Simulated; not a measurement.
## Does relaxation matter for the field gradients of LuVO4?

Start: an entry of the Crystallography Open Database (COD) (listed for 973 K).

```cif
data_LuVO4
_symmetry_space_group_name_H-M 'I4_1/amd:1'
_symmetry_Int_Tables_number 141
_cell_length_a 7.0395
_cell_length_b 7.0395
_cell_length_c 6.2796
_cell_angle_alpha 90.000
_cell_angle_beta 90.000
_cell_angle_gamma 90.000
loop_
_atom_site_label
_atom_site_type_symbol
_atom_site_symmetry_multiplicity
_atom_site_Wyckoff_symbol
_atom_site_fract_x
_atom_site_fract_y
_atom_site_fract_z
Lu Lu 4 a 0.0000 0.5000 0.2500
V V 4 b 0.0000 0.0000 0.5000
O O 16 h 0.0000 0.1861 0.3316
```

One atom of each set is listed; the run and its k-mesh use a cell of 12 atoms with edges of 5.89, 5.89, 5.89 Å.

Computed with an electronic-structure code: DFT, PBE, plane waves and PAW, scalar-relativistic, 420 eV cutoff, Γ-centred 5×5×5 k-points, Fermi–Dirac smearing 0.02 eV.

The largest force at the start is 1.6 eV/Å. Relaxing the ions at fixed cell moves them by 0.041 Å at most (atom 5, O) and 0.033 Å rms.

```
site  moved (Å)  first shell before   first shell after  V_zz before (10²¹ V/m²)  η before
  Lu      0.000  8 O at 2.27–2.46 Å  8 O at 2.25–2.43 Å                    13.66      0.00
   V      0.000       4 O at 1.68 Å       4 O at 1.72 Å                    -2.73      0.00
   O      0.041       1 V at 1.68 Å       1 V at 1.72 Å                    -2.10      0.64
```

Question: What are V_zz and η after the relaxation?

Answer: 

```
site  V_zz after  η after  change of V_zz
  Lu       14.36     0.00           +0.70
   V       -3.42     0.00           -0.69
   O       -2.02     0.89           +0.08
```

The largest change of V_zz is on Lu, from 13.66 to 14.36. In per cent, |V_zz| changes by +5 on Lu, +25 on V, -4 on O (all sites that start above 0.5). Where |V_zz| stays above 0.1, η moves most on O, from 0.64 to 0.89.

Without spin–orbit coupling the gradients at and beside Lu can be off by some per cent, at some sites by more.

Time and hardware: of two timed runs behind this (inputs of 12 atoms), the shorter took 13 s of wall time and the longer 30 s, on one thread of Intel Xeon 6975P-C (Granite Rapids). Launch command: `dft run input.yaml --threads 1 --pin off --max-ram 2560MiB --backend cpu --events-out ev --progress --plain --runs-dir out`. The hosts were shared, so the times are rough. The program was a development build.
